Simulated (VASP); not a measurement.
Crystal: LiHg.

```
CELL_PARAMETERS angstrom
3.28700 0.00000 0.00000
0.00000 3.28700 0.00000
0.00000 0.00000 3.28700
ATOMIC_POSITIONS crystal
Li 0.00000 0.00000 0.00000
Hg 0.50000 0.50000 0.50000
```

* Program: VASP 6.6.1
* Task: relaxation of cell and atoms
* Functional: PBE
* Potentials or basis: VASP PAW PBE potentials, release 64 (Li_sv, Hg)
* Cutoff: 600 eV
* k mesh: 12 × 12 × 12
* Occupations: gaussian, width 0.1 eV
* Spin: no spin polarisation

At the start: pressure 1.7 GPa; volume 17.76 Å³/atom.

Q: Where does the relaxation end?

A: Over 7 steps the energy falls by 4.3 meV/atom and the volume is 18.60 Å³/atom (+4.8 %); space group Pm-3m (No. 221, to 0.05 Å).

Step by step:
| step | energy change (eV) | largest force (eV/Å) | pressure (GPa) | volume (Å³) |
| --- | --- | --- | --- | --- |
| 1 | 0.0000 | 0.0000 | 1.70 | 35.51 |
| 2 | -0.0072 | 0.0000 | 0.67 | 36.49 |
| 3 | -0.0087 | 0.0000 | 0.05 | 37.22 |
| 4 | -0.0086 | 0.0000 | -0.04 | 37.28 |
| 5 | -0.0087 | 0.0000 | -0.05 | 37.25 |
| 6 | -0.0086 | 0.0000 | 0.06 | 37.15 |
| 7 | -0.0087 | 0.0000 | 0.02 | 37.21 |

Final structure:
```xyz
2
Lattice="3.3384 0.0000 0.0000 0.0000 3.3384 0.0000 0.0000 0.0000 3.3384" Properties=species:S:1:pos:R:3 pbc="T T T"
Li    3.3384    0.0000    3.3384
Hg    1.6692    1.6692    1.6692
```

Caveat: the cutoff is under 1.25 times the usual one of these potentials, so pressure, stress and relaxed cells hold a basis-set (Pulay) error.

Timing: the PBE cell relaxation behind this (2 atoms in its input) took 45 s of wall time on one MPI rank of Intel Xeon 6975P-C (Granite Rapids). Command: `mpirun -np 1 vasp_std > vasp.out`. The host was shared, so the time is rough.
